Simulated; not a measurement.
The system is TiSe.

```
CELL_PARAMETERS angstrom
3.55900 0.00000 0.00000
-1.77950 3.08218 0.00000
0.00000 0.00000 6.22000
ATOMIC_POSITIONS crystal
Se 0.66667 0.33333 0.75000
Se 0.33333 0.66667 0.25000
Ti 0.00000 0.00000 0.50000
Ti 0.00000 0.00000 0.00000
```

| Property | Result |
| --- | --- |
| Program | unnamed code |
| Task | relaxation of cell and atoms |
| Functional | PBE |
| Dispersion | D3(BJ)-ATM |
| Potentials or basis | built-in PAW |
| Cutoff | 420 eV (not typed: the program's choice for these potentials) |
| k mesh | 9 × 9 × 5 |
| Occupations | fermi-dirac, width 0.05 eV |
| Spin | no spin polarisation |

At the start: volume 17.06 Å³/atom.

How do energy, volume and symmetry change on relaxing?

It ends after 9 steps and the volume is 16.57 Å³/atom (-2.9 %); space group P6_3/mmc (No. 194, to 0.05 Å).

Step by step:
```csv
step,energy change (eV),largest force (eV/Å),volume (Å³)
1,0.0000,0.0000,68.23
2,-0.1872,0.0000,67.66
3,-0.2455,0.0000,65.56
4,-0.2534,0.0000,66.39
5,-0.2539,0.0000,66.32
6,-0.2539,0.0000,66.27
7,-0.2543,0.0000,66.27
8,-0.2543,0.0000,66.28
9,-0.2543,0.0000,66.28
```

Final structure:
```
CELL_PARAMETERS angstrom
3.36336 0.00000 0.00000
-1.68168 2.91275 0.00000
0.00000 0.00000 6.76534
ATOMIC_POSITIONS crystal
Se 0.66667 0.33333 0.75000
Se 0.33333 0.66667 0.25000
Ti 0.00000 0.00000 0.50000
Ti 0.00000 0.00000 0.00000
```

Caveat: the plane-wave basis is chosen anew once the cell has moved, so the energies of steps on either side of that aren't comparable; pairwise dispersion overbinds metals, which lowers pressure and volume.

Run time: the run behind this (4 atoms in its input) took 29 s of wall time on 2 threads of Arm Neoverse V1, with a peak memory of 0.4 GiB. Command: `dft run input.yaml --threads 2 --pin off --max-ram 5632MiB --backend cpu --events-out ev --progress --plain --runs-dir out`. The host was shared, so the time is rough. The program was a development build.
